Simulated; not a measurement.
Relax this structure to zero stress and force, keeping its symmetry:

```yaml
crystal:
  lattice:
    - [4.16994, 0.00000, 0.00000]
    - [0.00000, 4.16994, 0.00000]
    - [0.00000, 0.00000, 4.16994]
  atoms:
    - { symbol: Ti, position: [0.50000, 0.50000, 0.00000] }
    - { symbol: Ti, position: [0.50000, 0.00000, 0.50000] }
    - { symbol: Ti, position: [0.00000, 0.50000, 0.50000] }
    - { symbol: Al, position: [0.00000, 0.00000, 0.00000] }
    - { symbol: C, position: [0.50000, 0.50000, 0.50000] }
```

Level of theory: DFT PBE, scalar-relativistic, plane waves, PAW.

Plane waves to 420 eV, a k mesh through Γ of 8×8×8 on the computed 5-atom cell and Gaussian smearing (0.10 eV); no spin polarisation.

Problem. What does it relax to?

Solution. The volume rises by 0.09 Å³/atom to 14.60 Å³/atom, and the energy falls by 0.3 meV/atom. Final structure:
Space group Pm-3m (No. 221). a = 4.179 Å, b = 4.179 Å, c = 4.179 Å, α = 90.00°, β = 90.00°, γ = 90.00°
```
atom site symmetry x y z
  Ti    3c    4/mm.m  0.5000  0.5000  0.0000
  Al    1a m-3m  0.0000  0.0000  0.0000
   C    1b m-3m  0.5000  0.5000  0.5000
```

Cost: a run of the PBE cell relaxation behind this (5 atoms in its input) took 11 s of wall time on 2 threads of Intel Xeon Platinum 8259CL (Skylake/Cascade Lake), with a peak memory of 0.47 GiB. The host was shared, and the program was a development build.
